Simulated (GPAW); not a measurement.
# Cu (Fm-3m) in GPAW: a series of runs, part 2 of 2

GPAW 26.7.0.

## Step 3: Qha, AM05+D4

Contents of run.py:

```python
import json
import numpy as np
from ase import Atoms
from ase.calculators.mixing import SumCalculator
from ase.constraints import FixSymmetry
from ase.eos import EquationOfState
from ase.filters import FrechetCellFilter
from ase.io import read, write
from ase.optimize import BFGS
from ase.units import GPa, kJ, mol
from dftd4.ase import DFTD4
from phonopy import Phonopy
from phonopy.structure.atoms import PhonopyAtoms
from gpaw import GPAW, PW, setup_paths

setup_paths.insert(0, '.')

atoms = read('Cu.xyz')

calc = GPAW(mode=PW(600),
            xc='AM05',
            kpts={'size': (8, 8, 8), 'gamma': True},
            occupations={'name': 'fermi-dirac', 'width': 0.05},
            nbands=14,
            convergence={'density': 1e-06, 'eigenstates': 1e-09},
            maxiter=150,
            txt='gpaw.txt')
atoms.calc = SumCalculator([calc, DFTD4(method='am05')])
atoms.set_constraint(FixSymmetry(atoms))
BFGS(FrechetCellFilter(atoms), trajectory='relax.traj', logfile='-').run(fmax=0.005, steps=40)
atoms.set_constraint()
energy = atoms.get_potential_energy()
forces = atoms.get_forces()
stress = atoms.get_stress()
calc.write('gs.gpw')
write('result.traj', atoms)
print('Cell:', atoms.cell.cellpar().round(4))
print(atoms.get_scaled_positions().round(5))

def force_constants(scale):
    unit = PhonopyAtoms(symbols=atoms.get_chemical_symbols(), cell=atoms.cell[:] * scale**(1 / 3),
                        scaled_positions=atoms.get_scaled_positions())
    ph = Phonopy(unit, supercell_matrix=np.diag([2, 2, 2]), primitive_matrix=np.eye(3), symprec=1e-4)
    ph.generate_displacements(distance=0.01)
    forces = []
    for i, sc in enumerate(ph.supercells_with_displacements):
        a = Atoms(sc.symbols, cell=sc.cell, scaled_positions=sc.scaled_positions, pbc=True)
        c = GPAW(mode=PW(510),
                 xc='AM05',
                 kpts={'size': (4, 4, 4), 'gamma': True},
                 occupations={'name': 'fermi-dirac', 'width': 0.05},
                 nbands=74,
                 convergence={'density': 1e-06, 'eigenstates': 1e-09},
                 maxiter=150,
                 txt=f'disp-{scale:.3f}-{i:02d}.txt')
        a.calc = SumCalculator([c, DFTD4(method='am05')])
        f = a.get_forces()
        forces.append(f - f.mean(axis=0))
        print(f'displacement {i}: drift', f.mean(axis=0).round(5), flush=True)
    ph.forces = forces
    ph.produce_force_constants()
    ph.symmetrize_force_constants()
    return ph

qpoints = [[0.0, 0.0, 0.0], [0.0, 0.0, 0.5], [0.0, 0.5, 0.0], [0.0, 0.5, 0.5], [0.5, 0.0, 0.0], [0.5, 0.0, 0.5], [0.5, 0.5, 0.0], [0.5, 0.5, 0.5]]
results, volumes, free = {}, [], []
temperatures = np.arange(0, 1001, 50)
for scale in [0.97, 0.985, 1.0, 1.015, 1.03, 1.045, 1.06]:
    ph = force_constants(scale)
    ph.run_qpoints(qpoints)
    nu = ph.qpoints.frequencies * 33.35641  # THz to cm^-1
    results[f'{scale:.3f}'] = nu.tolist()
    for qp, f in zip(qpoints, nu):
        print(scale, np.round(qp, 4), f.round(2))
    a = atoms.copy()
    a.set_cell(atoms.cell * scale**(1 / 3), scale_atoms=True)
    c = GPAW(mode=PW(510),
             xc='AM05',
             kpts={'size': (8, 8, 8), 'gamma': True},
             occupations={'name': 'fermi-dirac', 'width': 0.05},
             nbands=14,
             convergence={'density': 1e-06, 'eigenstates': 1e-09},
             maxiter=150,
             txt=f'cell-{scale:.3f}.txt')
    a.calc = SumCalculator([c, DFTD4(method='am05')])
    ph.run_mesh([15, 15, 15], is_gamma_center=True)
    ph.run_thermal_properties(temperatures=temperatures, cutoff_frequency=0.05)
    volumes.append(a.get_volume())
    free.append(a.get_potential_energy() + ph.thermal_properties.free_energy * kJ / mol)

fits = []
for f in np.transpose(free):
    if not 0 < f.argmin() < len(f) - 1:
        break  # the minimum has left the range of volumes
    fits.append(EquationOfState(volumes, f, eos='sj').fit())
fits = np.array(fits)
temperatures = temperatures[:len(fits)]
alpha = np.gradient(np.log(fits[:, 0]), temperatures)
for t, (v, gibbs, b), x in zip(temperatures, fits, alpha):
    print(f'{t:5d} K  V {v:9.4f} A^3  G {gibbs:12.6f} eV  B {b / GPa:8.2f} GPa  alpha_V {x * 1e6:8.2f} 1e-6/K')
results['qha'] = [temperatures.tolist(), fits[:, 0].tolist(), fits[:, 1].tolist(), (fits[:, 2] / GPa).tolist(), alpha.tolist(), volumes]
json.dump(results, open('phonons.json', 'w'))
```

Contents of Cu.xyz:

```xyz
1
Lattice="0.0000000000 1.8075000000 1.8075000000 1.8075000000 0.0000000000 1.8075000000 1.8075000000 1.8075000000 0.0000000000" Properties=species:S:1:pos:R:3 pbc="T T T"
Cu     0.0000000000      0.0000000000      0.0000000000
```

Potentials or basis: PAW data sets generated in the run's folder for this functional, pw.

The run is started by

```console
gpaw-setup -f AM05 Cu
OMP_NUM_THREADS=1 python run.py
```

gpaw.txt:

```text
__  _  _
 | _ |_)|_||  |
 |__||  | ||/\| - 26.7.0

Input parameters:
  mode=PW(ecut=600.0),
  convergence={'density': 1e-06, 'eigenstates': 1e-09},
  kpts=MonkhorstPack(size=(8, 8, 8), gamma=True),
  maxiter=150,
  nbands=14,
  occupations=Occupations(name='fermi-dirac', width=0.05),
  xc=XC(name='AM05')

Diagonalizing LCAO Hamiltonian
Converting LCAO to pw mode

       Cu

Atoms  # Å, Bohr magnetons
|   | symbol |        x |        y |        z |    initial magnetic moments |
|---|--------|----------|----------|----------|-----------------------------|
| 0 |     Cu | 0.000000 | 0.000000 | 0.000000 | ( 0.0000,  0.0000,  0.0000) |

Unit cell  # Å
| periodic |        x |        y |        z |  lengths |    angles |
|----------|----------|----------|----------|----------|-----------|
|      yes | 0.000000 | 1.807500 | 1.807500 | 2.556191 | 60.000000 |
|      yes | 1.807500 | 0.000000 | 1.807500 | 2.556191 | 60.000000 |
|      yes | 1.807500 | 1.807500 | 0.000000 | 2.556191 | 60.000000 |

Number of symmetries: 48
Symmetry operations  # r_c * U_cc + t_c -> r_c
|    | kind |            matrix            |
|----|------|------------------------------|
|  0 |  σ   |  1, 0, 0,  1, 0,-1,  1,-1, 0 |
|  1 |  C2  |  1, 0, 0,  1,-1, 0,  1, 0,-1 |
|  2 |  E   |  1, 0, 0,  0, 1, 0,  0, 0, 1 |
|  3 |  σ   |  1, 0, 0,  0, 0, 1,  0, 1, 0 |
|  4 |  C4  |  1, 0,-1,  1, 0, 0,  1,-1, 0 |
|  5 |  S6  |  1, 0,-1,  1,-1, 0,  1, 0, 0 |
|  6 |  σ   |  1, 0,-1,  0, 1,-1,  0, 0,-1 |
|  7 |  C3  |  1, 0,-1,  0, 0,-1,  0, 1,-1 |
|  8 |  S6  |  1,-1, 0,  1, 0, 0,  1, 0,-1 |
[... 201 lines left out ...]
Stress tensor  # eV/Ang^3
|         x |         y |         z |
|-----------|-----------|-----------|
|  0.025755 |  0.000000 | -0.000000 |
|  0.000000 |  0.025755 | -0.000000 |
| -0.000000 | -0.000000 |  0.025755 |

Forces  # eV/Ang
|        x |       y |       z |
|----------|---------|---------|
| -0.00000 | 0.00000 | 0.00000 |  # Cu   0

Interpolating wave functions to new cell

       Cu

Atoms  # Å, Bohr magnetons
[... 227 lines left out ...]
| 0.002249 |  0.000000 |  0.000000 |
| 0.000000 |  0.002249 | -0.000000 |
| 0.000000 | -0.000000 |  0.002249 |

Forces  # eV/Ang
|       x |        y |       z |
|---------|----------|---------|
| 0.00000 | -0.00000 | 0.00000 |  # Cu   0

Interpolating wave functions to new cell

       Cu

Atoms  # Å, Bohr magnetons
|   | symbol |        x |        y |        z |    initial magnetic moments |
|---|--------|----------|----------|----------|-----------------------------|
| 0 |     Cu | 0.000000 | 0.000000 | 0.000000 | ( 0.0000,  0.0000,  0.0000) |

Unit cell  # Å
| periodic |        x |         y |         z |  lengths |    angles |
|----------|----------|-----------|-----------|----------|-----------|
|      yes | 0.000000 |  1.774151 |  1.774151 | 2.509028 | 60.000000 |
|      yes | 1.774151 | -0.000000 |  1.774151 | 2.509028 | 60.000000 |
|      yes | 1.774151 |  1.774151 | -0.000000 | 2.509028 | 60.000000 |

Number of symmetries: 48
Symmetry operations  # r_c * U_cc + t_c -> r_c
|    | kind |            matrix            |
|----|------|------------------------------|
|  0 |  σ   |  1, 0, 0,  1, 0,-1,  1,-1, 0 |
|  1 |  C2  |  1, 0, 0,  1,-1, 0,  1, 0,-1 |
|  2 |  E   |  1, 0, 0,  0, 1, 0,  0, 0, 1 |
|  3 |  σ   |  1, 0, 0,  0, 0, 1,  0, 1, 0 |
|  4 |  C4  |  1, 0,-1,  1, 0, 0,  1,-1, 0 |
|  5 |  S6  |  1, 0,-1,  1,-1, 0,  1, 0, 0 |
|  6 |  σ   |  1, 0,-1,  0, 1,-1,  0, 0,-1 |
|  7 |  C3  |  1, 0,-1,  0, 0,-1,  0, 1,-1 |
|  8 |  S6  |  1,-1, 0,  1, 0, 0,  1, 0,-1 |
[... 200 lines left out ...]
Stress tensor  # eV/Ang^3
|         x |         y |         z |
|-----------|-----------|-----------|
| -0.029915 | -0.000000 |  0.000000 |
| -0.000000 | -0.029915 |  0.000000 |
|  0.000000 |  0.000000 | -0.029915 |

Forces  # eV/Ang
|       x |        y |        z |
|---------|----------|----------|
| 0.00000 | -0.00000 | -0.00000 |  # Cu   0

Interpolating wave functions to new cell

       Cu

Atoms  # Å, Bohr magnetons
|   | symbol |        x |        y |        z |    initial magnetic moments |
|---|--------|----------|----------|----------|-----------------------------|
| 0 |     Cu | 0.000000 | 0.000000 | 0.000000 | ( 0.0000,  0.0000,  0.0000) |

Unit cell  # Å
| periodic |        x |         y |         z |  lengths |    angles |
|----------|----------|-----------|-----------|----------|-----------|
|      yes | 0.000000 |  1.775655 |  1.775655 | 2.511156 | 60.000000 |
|      yes | 1.775655 | -0.000000 |  1.775655 | 2.511156 | 60.000000 |
|      yes | 1.775655 |  1.775655 | -0.000000 | 2.511156 | 60.000000 |

Number of symmetries: 48
Symmetry operations  # r_c * U_cc + t_c -> r_c
|    | kind |            matrix            |
|----|------|------------------------------|
|  0 |  σ   |  1, 0, 0,  1, 0,-1,  1,-1, 0 |
|  1 |  C2  |  1, 0, 0,  1,-1, 0,  1, 0,-1 |
|  2 |  E   |  1, 0, 0,  0, 1, 0,  0, 0, 1 |
|  3 |  σ   |  1, 0, 0,  0, 0, 1,  0, 1, 0 |
|  4 |  C4  |  1, 0,-1,  1, 0, 0,  1,-1, 0 |
|  5 |  S6  |  1, 0,-1,  1,-1, 0,  1, 0, 0 |
|  6 |  σ   |  1, 0,-1,  0, 1,-1,  0, 0,-1 |
|  7 |  C3  |  1, 0,-1,  0, 0,-1,  0, 1,-1 |
|  8 |  S6  |  1,-1, 0,  1, 0, 0,  1, 0,-1 |
[... 198 lines left out ...]
Stress tensor  # eV/Ang^3
|         x |         y |         z |
|-----------|-----------|-----------|
| -0.027011 | -0.000000 | -0.000000 |
| -0.000000 | -0.027011 | -0.000000 |
| -0.000000 | -0.000000 | -0.027011 |

Forces  # eV/Ang
|       x |        y |       z |
|---------|----------|---------|
| 0.00000 | -0.00000 | 0.00000 |  # Cu   0

# Writing to gs.gpw (mode='')
```

Hardware: 1 thread of Arm Neoverse V2, shared host.

Results:

```yaml
Free_energy: -4.2753 eV
Relaxed_volume: 11.20 Å³/atom
Relaxed_cell: a = 2.511 Å, b = 2.511 Å, c = 2.511 Å, α = 60.00°, β = 60.00°, γ = 60.00°
Space_group_after_relaxing_to_0.05_Å: Fm-3m (No. 225)
Pressure_after_relaxing: 0.0 GPa
Band_gap_on_the_k_mesh: none (metal or under the smearing width)
Highest_phonon_frequency: 278 cm⁻¹
Dispersion_energy_per_atom: -0.340 eV
```

Final structure:
```yaml
crystal:
  lattice:
    - [0.00000, 1.77566, 1.77566]
    - [1.77566, 0.00000, 1.77566]
    - [1.77566, 1.77566, 0.00000]
  atoms:
    - { symbol: Cu, position: [0.00000, 0.00000, 0.00000] }
```

Phonon frequencies in cm⁻¹ (negative: imaginary):
```csv
q point,frequencies
"(0.000, 0.000, 0.000)",0 0 0
"(0.000, 0.000, 0.500)",126 126 278
"(0.000, 0.500, 0.000)",126 126 278
"(0.000, 0.500, 0.500)",184 184 269
"(0.500, 0.000, 0.000)",126 126 278
"(0.500, 0.000, 0.500)",184 184 269
"(0.500, 0.500, 0.000)",184 184 269
"(0.500, 0.500, 0.500)",126 126 278
```

Caveat: the k mesh is coarse; with these Cu and Au data sets, volumes or pressures lay over 1.5 % or 2 GPa off other programs in two to four cells of ten; the cutoff is short for stress and forces, so pressures can be off by a GPa or more; the density grid can change from cell to cell, which puts small steps into energies and stress; the phonons are harmonic and from a small supercell; pairwise dispersion overbinds metals, which lowers pressure and volume.

## Step 4: Fermi surface, PW91

Contents of run.py:

```python
import json
import numpy as np
from ase.dft.bandgap import bandgap
from ase.io import read, write
from ase.units import GPa
from gpaw import GPAW, PW, setup_paths

setup_paths.insert(0, '.')

atoms = read('POSCAR')

calc = GPAW(mode=PW(600),
            xc='GGA_X_PW91+GGA_C_PW91',
            kpts={'size': (13, 13, 13), 'gamma': True},
            occupations={'name': 'methfessel-paxton', 'width': 0.025, 'order': 1},
            nbands=14,
            convergence={'density': 1e-05, 'energy': 1e-05},
            eigensolver='ppcg',
            maxiter=60,
            txt='gpaw.txt')
atoms.calc = calc
energy = atoms.get_potential_energy()
forces = atoms.get_forces()
stress = atoms.get_stress()
calc.write('gs.gpw')
write('result.traj', atoms)
print(f'Energy: {energy:.6f} eV')
print('Forces (eV/A):')
print(forces.round(4))
print('Stress (GPa):', (stress / GPa).round(3))
print('Fermi level:', round(calc.get_fermi_level(), 4), 'eV')
print(f'Gap: {bandgap(calc)[0]:.4f} eV, direct: {bandgap(calc, direct=True)[0]:.4f} eV')

size = (20, 20, 20)
dense = calc.fixed_density(kpts={'size': size, 'gamma': True}, update_fermi_level=True,
                           convergence={'bands': 'CBM+2.0', 'eigenstates': 1e-7}, txt='dense.txt')
ef = dense.get_fermi_level()
index = np.round(dense.get_bz_k_points() * size).astype(int) % size
recip = 2 * np.pi * atoms.cell.reciprocal()
sheets = []
for s, e_kn in enumerate(dense.eigenvalues()):
    for n in range(e_kn.shape[1] - 2):
        if e_kn[:, n].min() < ef < e_kn[:, n].max():
            e = np.empty(size)
            e[tuple(index.T)] = e_kn[dense.get_bz_to_ibz_map(), n] - ef
            de = np.array([(np.roll(e, -1, c) - np.roll(e, 1, c)) * size[c] / 2 for c in range(3)])
            v = np.linalg.norm(np.einsum('vc,cxyz->vxyz', np.linalg.inv(recip), de), axis=0)
            w = np.exp(-(e / 0.1)**2) / (0.1 * np.pi**0.5)
            sheets.append({'spin': s, 'band': n, 'filled': (e < 0).mean(), 'dos': w.mean(), 'bottom': e.min(), 'top': e.max(),
                           'velocity': (w * v).sum() / w.sum() * 1.519267e5, 'slice': e[:, :, 0].round(3).tolist()})
            print(f'spin {s} band {n}: filled share {sheets[-1]["filled"]:.3f}, from {e.min():.3f} to {e.max():.3f} eV,',
                  f'{w.mean():.3f} states/eV, mean velocity {sheets[-1]["velocity"]:.3e} m/s')
print('Fermi level on the dense mesh:', round(ef, 4), 'eV,', len(sheets), 'sheets')
json.dump({'ef': ef, 'sheets': sheets}, open('fermi.json', 'w'))
```

Contents of POSCAR:

```
Cu
1.0
    0.0000000000      1.8075000000      1.8075000000
    1.8075000000      0.0000000000      1.8075000000
    1.8075000000      1.8075000000      0.0000000000
Cu
1
Direct
    0.0000000000      0.0000000000      0.0000000000
```

Potentials or basis: PAW data sets generated in the run's folder for this functional, pw.

The run is started by

```console
gpaw-setup -f GGA_X_PW91+GGA_C_PW91 Cu
OMP_NUM_THREADS=1 python run.py
```

gpaw.txt:

```text
__  _  _
 | _ |_)|_||  |
 |__||  | ||/\| - 26.7.0

Input parameters:
  mode=PW(ecut=600.0),
  convergence={'density': 1e-05, 'energy': 1e-05},
  eigensolver=PPCG(niter=2, min_niter=1, max_buffer_mem=209715200, blocksize=None, rr_modulo=5, include_cg=True, promote_inner_dtype=False, tolerances=None),
  kpts=MonkhorstPack(size=(13, 13, 13), gamma=True),
  maxiter=60,
  nbands=14,
  occupations=Occupations(name='methfessel-paxton', width=0.025, order=1),
  xc=XC(name='GGA_X_PW91+GGA_C_PW91')

Diagonalizing LCAO Hamiltonian
Converting LCAO to pw mode

       Cu

Atoms  # Å, Bohr magnetons
|   | symbol |        x |        y |        z |    initial magnetic moments |
|---|--------|----------|----------|----------|-----------------------------|
| 0 |     Cu | 0.000000 | 0.000000 | 0.000000 | ( 0.0000,  0.0000,  0.0000) |

Unit cell  # Å
| periodic |        x |        y |        z |  lengths |    angles |
|----------|----------|----------|----------|----------|-----------|
|      yes | 0.000000 | 1.807500 | 1.807500 | 2.556191 | 60.000000 |
[... 180 lines left out ...]
Energy contributions:
  Kinetic:         -11.623120
  Coulomb:           9.022402
  Zero:              0.049821
  External:          0.000000
  Xc:               -1.134400
  Entropy:           0.000002
  Spinorbit:         0.000000
  ----------------------------
  Free energy:      -3.685294
  Extrapolated:     -3.685295

dipole moment: (-7.876438, -7.876438, -7.876438)  # |e|*Ang

Fermi level: 8.198
Eigenvalues  # (at kpt = [0.000, 0.000, 0.000])
| band index |      eig [eV] | occ [0-2] |
|------------|---------------|-----------|
|          0 |        -1.368 |     2.000 |
|          1 |         4.941 |     2.000 |
|          2 |         4.941 |     2.000 |
|          3 |         4.941 |     2.000 |
|          4 |         5.759 |     2.000 |
|          5 |         5.759 |     2.000 |
|          6 |        31.124 |     0.000 |
|          7 |        33.402 |     0.000 |
|          8 |        33.402 |     0.000 |
|          9 |        33.402 |     0.000 |
|         10 |        35.653 |     0.000 |
|         11 |        35.653 |     0.000 |
|         12 |        35.653 |     0.000 |
|         13 |        39.633 |     0.000 |

No gap
No difference between direct/indirect transitions

Forces  # eV/Ang
|        x |        y |       z |
|----------|----------|---------|
| -0.00000 | -0.00000 | 0.00000 |  # Cu   0

Stress tensor  # eV/Ang^3
|         x |         y |         z |
|-----------|-----------|-----------|
| -0.018174 | -0.000000 |  0.000000 |
| -0.000000 | -0.018174 |  0.000000 |
|  0.000000 |  0.000000 | -0.018174 |

# Writing to gs.gpw (mode='')
```

Hardware: 1 thread of Arm Neoverse V2, shared host.

Results:

- Free energy: -3.6853 eV
- Pressure: 2.9 GPa
- Band gap on the k mesh: none (metal or under the smearing width)

Caveat: with these Cu and Au data sets, volumes or pressures lay over 1.5 % or 2 GPa off other programs in two to four cells of ten; this smearing can pin the Fermi level at a band edge.

## Step 5: Summary

```tsv
task	level	potentials or basis	cell	k mesh	cutoff (eV)	smearing	eigensolver	maxiter	convergence	supercell	supercell k mesh	other keys	gap on the mesh (eV)	pressure (GPa)
equation of state	revTPSS+D3	GPAW PAW data sets (gpaw-data 1.2.1), pw	as given	13 × 13 × 13	600	fermi-dirac 0.05 eV	davidson	150	-	-	-	-	-	-
qha	AM05+D4	PAW data sets generated in the run's folder for this functional, pw	relaxed	8 × 8 × 8	510	fermi-dirac 0.05 eV	-	150	density=1e-06 eigenstates=1e-09	2 × 2 × 2	4 × 4 × 4	-	none	0.0
Fermi surface	PW91	PAW data sets generated in the run's folder for this functional, pw	as given	13 × 13 × 13	600	methfessel-paxton 0.025 eV	ppcg	60	-	-	-	several, not listed	none	2.9
```

Alike in all rows: no spin polarisation.

Caveats: with these Cu and Au data sets, volumes or pressures lay over 1.5 % or 2 GPa off other programs in two to four cells of ten; the minimum lies near or beyond the end of the volumes run (some runs); the PAW data sets were made with another functional, which shifts forces and pressure a little (some runs); the cutoff is short for stress and forces, so pressures can be off by a GPa or more (some runs); the density grid can change from cell to cell, which puts small steps into energies and stress (some runs); the phonons are harmonic and from a small supercell (some runs); pairwise dispersion overbinds metals, which lowers pressure and volume (some runs).

Total energies depend on the potentials used, so only differences within one code and one set of settings carry meaning.
